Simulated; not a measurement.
# A series in volume scale on BN

All results are calculated. Free energy against uniform scaling of the volume at fixed shape and fractions; periodic cell, basis, potentials, k mesh and filling as listed.

The cell before it is scaled or strained (space group Fmm2, No. 42):
```
cell vectors (Å)
   0.0000     3.4953     2.1661
   1.2516     0.0000     2.1661
   1.2516     3.4953     0.0000
atoms (fractions of the cell vectors)
B   0.00005  0.00005  0.99995
N   0.66667  0.66667  0.33333
```

Settings of every row: functional PBEsol; dispersion none; potentials PAW; wave cutoff 489.8 eV; density cutoff 1959.2 eV; k mesh 10x10x10; k shift 0x0x0; occupations fixed; smearing width 0 eV; spin none.

Limits: a layered crystal: even scaling strains the bonds within the layers, so this curve is stiffer than the crystal under pressure; the cell comes from a prototype or a list of computed structures and needn't be the stable phase.

| row | volume scale | V (Å³/atom) | energy above lowest point (meV/atom) |
| --- | --- | --- | --- |
| 1 | 0.88 | 8.339 | 123.9 |
| 2 | 0.92 | 8.718 | 52.6 |
| 3 | 0.96 | 9.097 | 13.1 |
| 4 | 1 | 9.476 | 0 |
| 5 | 1.04 | 9.855 | ? |
| 6 | 1.08 | 10.234 | 36.2 |
| 7 | 1.12 | 10.613 | 78.8 |

Question: what energy above lowest point should row 5 give?

Worked fit of energy above lowest point. Take u = (V_r/V)^(2/3) − 1 with V_r = 9.2865 Å³ an atom, which is twice the finite (Eulerian) strain; such expansions in the strain, on which the Birch-Murnaghan equation of state is built, carry the rest volume and the bulk modulus. The shown rows have u = 0.07438, 0.04301, 0.01384, -0.01338, -0.06272, -0.08517. Least squares give energy above lowest point = 3.54 + 474.4 × u + 15642 × u² − 3567 × u³ meV/atom; a parabola predicts inner rows, each left out in turn, worse (root mean square 0.54 against 0.0067 meV/atom). All shown rows lie on it to the printed digit. Its lowest point lies at u = -0.0151, or V = 9.501 Å³ an atom, and the curvature there gives the bulk modulus at fixed shape and fractions, B = (4/9)(1 + u)² E″(u)/V = 230 GPa. Letting shape and atoms relax would as a rule lower it, by much in layered, chain or molecular crystals. The withheld row has u = -0.03884, so the fit gives 3.54 + 474.4 × (-0.03884) + 15642 × (-0.03884)² − 3567 × (-0.03884)³ = 8.9 meV/atom.

The calculation gave 8.9 meV/atom. The fit meets it to the printed digit.

Cost: 7 timed runs behind this (inputs of 2 atoms) took 2.7 to 3.1 s of wall time each (median 3 s), on one thread of Arm Neoverse V1. The hosts were shared, so the times are rough. The program was a development build.
